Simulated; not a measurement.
# Ti5Si3: a single-point run

Wanted: field gradients for Ti5Si3.

Method: DFT, PBE, plane-wave PAW, default files, scalar-relativistic.

### 1 Starting point

Symmetry: P6_3/mcm, No. 193, hexagonal system. The conventional cell has a = 7.465 Å, b = 7.465 Å, c = 5.162 Å, α = 90.00°, β = 90.00°, γ = 120.00°. Ti (site symmetry 32) is surrounded by 2 Ti at 2.58 Å and 6 Si at 2.62 Å. Ti (site symmetry m2m) has 5 Si at 2.60 to 2.88 Å and 10 Ti at 2.97 to 3.22 Å as nearest neighbours. Around Si (site symmetry m2m) lie 9 Ti at 2.60 to 2.88 Å.

As a file:

```cif
data_structure
_symmetry_space_group_name_H-M 'P 1'
_symmetry_Int_Tables_number 1
_cell_length_a 7.4650
_cell_length_b 7.4650
_cell_length_c 5.1620
_cell_angle_alpha 90.000
_cell_angle_beta 90.000
_cell_angle_gamma 120.000
_cell_volume 249.12
loop_
_atom_site_label
_atom_site_type_symbol
_atom_site_fract_x
_atom_site_fract_y
_atom_site_fract_z
_atom_site_occupancy
Ti1 Ti 0.33333 0.66667 0.00000 1
Ti2 Ti 0.66667 0.33333 0.50000 1
Ti3 Ti 0.66667 0.33333 0.00000 1
Ti4 Ti 0.33333 0.66667 0.50000 1
Ti5 Ti 0.23000 0.00000 0.25000 1
Ti6 Ti 0.23000 0.23000 0.75000 1
Ti7 Ti 0.00000 0.23000 0.25000 1
Ti8 Ti 0.77000 0.00000 0.75000 1
Ti9 Ti 0.77000 0.77000 0.25000 1
Ti10 Ti 0.00000 0.77000 0.75000 1
Si1 Si 0.60000 0.00000 0.25000 1
Si2 Si 0.60000 0.60000 0.75000 1
Si3 Si 0.00000 0.60000 0.25000 1
Si4 Si 0.40000 0.00000 0.75000 1
Si5 Si 0.40000 0.40000 0.25000 1
Si6 Si 0.00000 0.40000 0.75000 1
```

### 2 The run

Input file input.yaml:

```yaml
crystal:
  lattice:
    - [7.4650001562, 0.0, 0.0]
    - [-3.7325000781, 6.4648797745, 0.0]
    - [0.0, 0.0, 5.162]
  atoms:
    - { symbol: Ti, position: [0.3333333333, 0.6666666667, 0.0] }
    - { symbol: Ti, position: [0.6666666667, 0.3333333333, 0.5] }
    - { symbol: Ti, position: [0.6666666667, 0.3333333333, 0.0] }
    - { symbol: Ti, position: [0.3333333333, 0.6666666667, 0.5] }
    - { symbol: Ti, position: [0.23, 0.0, 0.25] }
    - { symbol: Ti, position: [0.23, 0.23, 0.75] }
    - { symbol: Ti, position: [0.0, 0.23, 0.25] }
    - { symbol: Ti, position: [0.77, 0.0, 0.75] }
    - { symbol: Ti, position: [0.77, 0.77, 0.25] }
    - { symbol: Ti, position: [0.0, 0.77, 0.75] }
    - { symbol: Si, position: [0.6, 0.0, 0.25] }
    - { symbol: Si, position: [0.6, 0.6, 0.75] }
    - { symbol: Si, position: [0.0, 0.6, 0.25] }
    - { symbol: Si, position: [0.4, 0.0, 0.75] }
    - { symbol: Si, position: [0.4, 0.4, 0.25] }
    - { symbol: Si, position: [0.0, 0.4, 0.75] }
kpoints:
  mp_grid: { grid: [1, 1, 1] }
scf:
  occupations: { method: fermi_dirac, width: 0.05 }
  max_iter: 50
hamiltonian:
  xc: pbe
  pseudopotentials: { kind: paw }
output:
  forces: true
  stress: true
  populations: true
  efg: { quadrupole_moments_barn: { Ti: 0.247 }, contact_densities: true }
```

On the command line:

```bash
> dft run input.yaml --threads 4 --pin off --max-ram 8192MiB --backend cpu --events-out ev --progress --plain --runs-dir out
```

The program printed, shortened:

```text
Warning: RAYON_NUM_THREADS=4 ignored (pool sized by the plan → 4); use --threads N
[...]
Pseudopotentials: kind: paw
Pseudopotential: Ti, paw, valence charge 12, recommended cutoff 420 eV (normal), Ti.paw
Pseudopotential: Si, paw, valence charge 4, recommended cutoff 420 eV (normal), Si.paw
Functional definition: PBE
[...]
Crystal: 16 atoms, lattice volume = 249.120 Å³
Basis set: ecut = 420 eV, 4877 PW (Γ), exchange–correlation on 100×100×72 points (8 copies of the dense FFT grid, shifted against one another)
Bands: 88, of which v1, the nominal top of the filled ones, is band 72 counted from 1 (71 counted from 0)
Symmetry: 24 space group operations
Space group: P63/mcm (ITA 193), of the structure as read, at distance tolerance 6.3e-5 Å
k-points: 1
[...]
SCF iter   1: F=—  HF=-28826.441110 eV  |F-HF|=—  |Δ(HF+E_count)|=         —  Δρ=2.73e-2  dr2=4.31e0  ethr=1.77e-3  ⟨swp⟩=6.0  Hψ=337  notcnv=0
[...]
SCF iter  11: F=-28826.004624 eV  HF=-28826.004624 eV  |F-HF|=4.21e-9  |Δ(HF+E_count)|=  2.87e-10  Δρ=1.34e-6  dr2=5.75e-9  ethr=6.94e-11  ⟨swp⟩=11.0  Hψ=287  notcnv=0
[...]
SCF converged after 11 iterations
Free energy (F): -28826.004624 eV
[...]
E sigma→0 (E₀):  -28825.919357 eV
Entropy (-TS):   -0.170535 eV (-10.658 meV/atom)
Fermi energy:    12.545740 eV
[...]
--- Forces (eV/Å), atoms counted from 1 ---
  atom   1  Ti     0.00000000     0.00000000    -0.00000000
  atom   2  Ti    -0.00000000    -0.00000000    -0.00000000
[...]
            electrostatic potential = -2531.588406 V   contact ρ = 56787.012918 e/Å³
[...]
            electrostatic potential = -2530.615730 V   contact ρ = 56782.998003 e/Å³
[...]
            electrostatic potential = -2530.615730 V   contact ρ = 56782.998003 e/Å³
[...]
            electrostatic potential = -2530.615730 V   contact ρ = 56782.998003 e/Å³
[...]
            electrostatic potential = -2530.615730 V   contact ρ = 56782.998003 e/Å³
[...]
            electrostatic potential = -2530.615730 V   contact ρ = 56782.998003 e/Å³
[...]
            electrostatic potential = -2530.615730 V   contact ρ = 56782.998003 e/Å³
[...]
            electrostatic potential = -1365.039045 V   contact ρ = 12811.021078 e/Å³
[...]
            electrostatic potential = -1365.039045 V   contact ρ = 12811.021078 e/Å³
[...]
            electrostatic potential = -1365.039045 V   contact ρ = 12811.021078 e/Å³
[...]
            electrostatic potential = -1365.039045 V   contact ρ = 12811.021078 e/Å³
[...]
            electrostatic potential = -1365.039045 V   contact ρ = 12811.021078 e/Å³
[...]
            electrostatic potential = -1365.039045 V   contact ρ = 12811.021078 e/Å³
--- Band table (eV) ---
[...]
--- Löwdin populations: 16 sites ---
  site symbol       q [e]
     0     Ti     11.5157
     1     Ti     11.5157
     2     Ti     11.5157
     3     Ti     11.5157
     4     Ti     11.5581
     5     Ti     11.5581
     6     Ti     11.5581
     7     Ti     11.5581
     8     Ti     11.5581
     9     Ti     11.5581
    10     Si      4.5363
    11     Si      4.5363
    12     Si      4.5363
    13     Si      4.5363
    14     Si      4.5363
    15     Si      4.5363
  spilling = 0.009520 (of n_electrons = 144.000000)
```

Run time: 0.98 s. Hardware: 4 threads of AMD EPYC 9R45 (Zen 5), shared host; peak memory 0.52 GiB.

### 3 Checking the result

This run ends as converged. Convergence says nothing about whether the input makes sense.

The suspect setting: kpoints.mp_grid.grid is [1, 1, 1]. The zone is sampled at a single point, which suits only large cells or molecules.

Run again and compare: set kpoints.mp_grid.grid to [5, 5, 7].

### 4 A check with that setting changed

Other changes include scf.occupations, scf.max_iter.

input.yaml, as its differences from that of step 2:

```diff
@@ -23,6 +23,5 @@
 kpoints:
-  mp_grid: { grid: [1, 1, 1] }
+  mp_grid: { grid: [5, 5, 7] }
 scf:
-  occupations: { method: fermi_dirac, width: 0.05 }
-  max_iter: 50
+  occupations: { method: fermi_dirac, width: 0.02 }
 hamiltonian:
```

On the command line:

```bash
> dft run input.yaml --threads 4 --pin off --max-ram 8192MiB --backend cpu --events-out ev --progress --plain --runs-dir out
```

The main lines of its log:

```text
[...]
Basis set: ecut = 420 eV, 4877 PW (Γ), exchange–correlation on 100×100×72 points (8 copies of the dense FFT grid, shifted against one another)
[...]
k-points: 20 of 175
[...]
SCF iter   1: F=—  HF=-28823.329211 eV  |F-HF|=—  |Δ(HF+E_count)|=         —  Δρ=4.31e-3  dr2=9.39e-2  ethr=1.77e-3  ⟨swp⟩=6.5  Hψ=6857  notcnv=0  defer=12
preconditioner: auto → Kerker (q_TF=auto, 2.490 Å⁻¹)  [metal: Δε(μ)=0.007 eV  Ē_g=4.229 eV  σ=0.020 eV  W_gap=0.08  n_scr=58 (ndim 8)  ℏωp=18.8 eV  f_vac=0.000  D(μ)=14.60/eV (n_scr^D=148)]
SCF iter   2: F=—  HF=-28823.324254 eV  |F-HF|=—  |Δ(HF+E_count)|=   4.96e-3  Δρ=2.12e-3  dr2=2.53e-2  ethr=6.52e-5  ⟨swp⟩=1.9  Hψ=2234  notcnv=0  defer=101
[...]
SCF iter   6: F=—  HF=-28823.323572 eV  |F-HF|=—  |Δ(HF+E_count)|=   3.23e-5  Δρ=2.27e-5  dr2=3.06e-6  ethr=2.04e-8  ⟨swp⟩=2.0  Hψ=1890  notcnv=0  defer=106
SCF iter   7: F=-28823.323572 eV  HF=-28823.323572 eV  |F-HF|=1.69e-8  |Δ(HF+E_count)|=   3.20e-7  Δρ=4.90e-6  dr2=6.32e-8  ethr=6.94e-11  ⟨swp⟩=9.1  Hψ=7014  notcnv=0
[...]
SCF converged after 7 iterations
Free energy (F): -28823.323572 eV
[...]
E sigma→0 (E₀):  -28823.313007 eV
[...]
Fermi energy:    12.777411 eV
[...]
  P = ⅓ Tr σ = -1.5180 GPa (-15.180 kbar)
[...]
```

Wall time 4 s (4 threads of AMD EPYC 9R45 (Zen 5), shared host); peak memory 1.1 GiB.

Site by site (atoms counted from 1):

| site | atoms | first shell | V_zz (10²¹ V/m²) | η | C_Q (MHz) |
| --- | --- | --- | --- | --- | --- |
| Ti1 | 1, 2, 3, 4 | 2 Ti at 2.58 Å, 6 Si at 2.62 Å | -1.56 | 0.00 | -9.34 (⁴⁹Ti) |
| Ti5 | 5, 6, 7, 8, … | 5 Si at 2.60–2.88 Å, 10 Ti at 2.97–3.22 Å | -3.35 | 0.03 | -20.0 (⁴⁹Ti) |
| Si | 11, 12, 13, 14, … | 9 Ti at 2.60–2.88 Å, 2 Si at 2.98 Å | 3.79 | 0.98 | – |

V_zz is the principal component of the electric field gradient with the largest magnitude, η = (V_xx − V_yy)/V_zz and C_Q = eQV_zz/h. Quadrupole moments are those of Pyykkö's year-2017 table. A dash under C_Q marks elements without a common quadrupolar isotope.

| run | ending | energy change | pressure (GPa) | gap (eV) | force (eV/Å) | cycles | time |
| --- | --- | --- | --- | --- | --- | --- | --- |
| first try | converged | -167.6 meV/atom | -4.8 | 0.13 | 1.92 | 11 | 0.98 s |
| second try | converged | 0 | -1.5 | 0.00 | 1.20 | 7 | 4 s |

### 5 What came out

```
                           quantity                      value
                          first try   converged, 11 SCF cycles
                 fault in the input                one k-point
                         second try    converged, 7 SCF cycles
energy (zero set by the potentials)             -28823.3236 eV
                           pressure                  -1.52 GPa
                    gap on the mesh  none (metal on this mesh)
                      largest force                 1.200 eV/Å
               largest V_zz in size     3.79 × 10²¹ V/m² at Si
```

Both runs converge, but the first lies -167.6 meV/atom from the second; on mending, the pressure goes from -4.8 to -1.5 GPa, the gap on the mesh closes (it was 0.13 eV), the largest force goes from 1.92 to 1.20 eV/Å. The second, on usual settings, is the one to trust of the two, though its own convergence isn't tested here. The largest force in the second run is 1.200 eV/Å, so the atoms are not at their relaxed places.
